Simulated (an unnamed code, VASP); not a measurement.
Two plane-wave programs on GeSe2

```
Se Ge
1.0
    -2.96832    2.96832    4.78565
     2.96832   -2.96832    4.78565
     2.96832    2.96832   -4.78565
Se Ge
4 2
Direct
  0.10805 0.12243 0.49137
  0.87001 0.36223 0.97660
  0.38238 0.88526 0.01852
  0.63800 0.61721 0.51920
  0.00093 0.00591 0.00784
  0.74774 0.24252 0.49337
```

Change from the starting cell: atoms moved at random, drawn with an rms of 0.05 Å.

Alike in both runs: task single point; functional PBE; k mesh 6 × 6 × 6; occupations fermi-dirac, width 0.05 eV; no spin polarisation.

|  | VASP | unnamed code |
| --- | --- | --- |
| version | VASP 6.6.1 | unnamed code |
| potentials or method | VASP PAW PBE potentials, release 64 (Se, Ge_d) | unnamed-code PAW |
| plane-wave cutoff (eV) | 520 | 420 |
| valence electrons in the cell | 52 | 92 |

```tsv
	VASP	unnamed code	unnamed code less VASP
gap on the k mesh at the Fermi level (eV)	1.51	1.51	-0.004
least direct gap on the mesh (eV)	1.82	1.83	+0.002
pressure (GPa)	2.8	2.7	-0.07
largest component of the traceless stress (GPa)	0.63	0.61	-0.020
rms of the force components (eV/Å)	0.372	0.368	-0.0045
```

Atom by atom the forces differ by 0.007 eV/Å (rms over components). The functional is the same, so the differences come from potentials, cutoffs and numerics. The two sets of potentials don't hold the same shells in valence.

A k mesh can miss the band edges.

Time and hardware:

- unnamed code: 34 s of wall time on 2 threads of an Intel Xeon at 2.7 GHz, started by `dft run input.yaml --threads 2 --pin off --max-ram 5120MiB --backend cpu --events-out ev --progress --plain --runs-dir out`.

Each run was timed once on a shared host, so it is rough. A run may also have computed things that aren't shown. The unnamed code was a development build.
